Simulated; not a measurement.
## NbRu3 (Pm-3m) under several functionals

Plane-wave DFT with scalar-relativistic PAW potentials. The same structure was relaxed (cell and atoms, symmetry kept) in separate runs at each level. No spin polarisation.

| level | cutoff (eV) | k mesh | V (Å³/atom) | a (Å) | B0 (GPa) |
| --- | --- | --- | --- | --- | --- |
| PBE+D3(BJ) | 420 | 12×12×12 | 14.364 | 3.859 | – |
| r2SCAN | 500 | 12×12×12 | 14.507 | 3.872 | 287 |
| PBE | 420 | 12×12×12 | 14.761 | 3.894 | – |

Q: Where does LDA (420 eV, k mesh 12×12×12) fall?

A: V (Å³/atom) 14.018, a (Å) 3.827. Its volume is the smallest of the set. The usual order of volumes, LDA < PBE, holds here (14.018, 14.761 Å³/atom). As a rule LDA overbinds; PBE's gradient term for exchange weakens bonds. Adding D3 to PBE changes the volume by -2.7 %; the term is attractive, so it pulls cells in. In metals the pairwise form ignores screening by the conduction electrons and often pulls in too far. r2SCAN lies 1.7 % under PBE in volume.

Cost: 8 runs of about 4.8 core-minutes in all, on Intel Xeon Platinum 8259CL (Skylake/Cascade Lake), Arm Neoverse V2 (shared hosts).